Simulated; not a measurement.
Runs of the program on TePd. The structure is hexagonal, space group P6_3/mmc (No. 194). The conventional cell has a = 4.152 Å, b = 4.152 Å, c = 5.672 Å, α = 90.00°, β = 90.00°, γ = 120.00°. Te (site symmetry -6m2) has 6 Pd at 2.79 Å as nearest neighbours. Pd (site symmetry -3m) has 6 Te at 2.79 Å and 2 Pd at 2.84 Å as nearest neighbours.

```tsv
task	level	cell	k mesh	atoms under strain	gap on the mesh (eV)	pressure (GPa)	relaxed volume (Å³/atom)
relaxation of cell and atoms	RPBE+D3(BJ)	relaxed	7 × 7 × 5	-	-	0.0	18.23
relaxation of cell and atoms	BLYP+D3(BJ)	relaxed	7 × 7 × 5	-	none	0.0	(b)
relaxation of cell and atoms	PBEsol+D3(BJ)	relaxed	7 × 7 × 5	-	-	0.0	20.31
relaxation of cell and atoms	revPBE+D4	relaxed	7 × 7 × 5	-	-	0.0	21.15
relaxation of cell and atoms	RPBE+D4	relaxed	7 × 7 × 5	-	none	0.0	(a)
relaxation of cell and atoms	revPBE+D3(BJ)	relaxed	7 × 7 × 5	-	none	0.0	20.77
relaxation of cell and atoms	PBEsol+D4	relaxed	7 × 7 × 5	-	none	0.0	20.64
elastic constants	LDA	as given	5 × 5 × 4	relaxed	none	-3.8	-
```

Alike in all rows: potentials or basis built-in PAW; no spin polarisation; cutoff (eV) 420; smearing fermi-dirac 0.05 eV.

**Question.** Fill in the values left out.

**Answer.** (a) 21.07; (b) 21.47.

Caveats: the PAW data sets come from PBE, with cores solved anew for the run's functional, which leaves a small shift of forces and pressure; the plane-wave basis is chosen anew once the cell has moved, so the energies of steps on either side of that aren't comparable (some runs); pairwise dispersion overbinds metals, which lowers pressure and volume (some runs); the volume moved by -14 % from the deposited cell, more than functionals usually miss (some runs); the cell is more than 3 GPa from zero pressure, which shifts response properties (some runs); elastic constants of metals need much finer meshes, so these are rough (some runs).

A k mesh can miss the band edges, and the runs leave out spin-orbit coupling on Pd, Te.

A gap of «none» marks a metal or a gap under the smearing width.

Runs at the PBE level aren't shown here.

Cost: 8 timed runs behind this (inputs of 4 atoms) needed 3.8 to 9.8 s of wall time each (median 5.8 s), on 2 threads of AMD EPYC 9R45 (Zen 5) or Intel Xeon 6975P-C (Granite Rapids). Among them: BLYP+D3(BJ) cell relaxation, 3.8 s; revPBE+D4 cell relaxation, 4.4 s; RPBE+D3(BJ) cell relaxation, 5.3 s; revPBE+D3(BJ) cell relaxation, 6.3 s; PBEsol+D4 cell relaxation, 6.5 s; LDA elastic-constant run, 9.8 s. Launch command: `dft run input.yaml --threads 2 --pin off --max-ram 5632MiB --backend cpu --events-out ev --progress --plain --runs-dir out`. Each time covers all that its run computed. The hosts were shared with other jobs. The program was a development build.
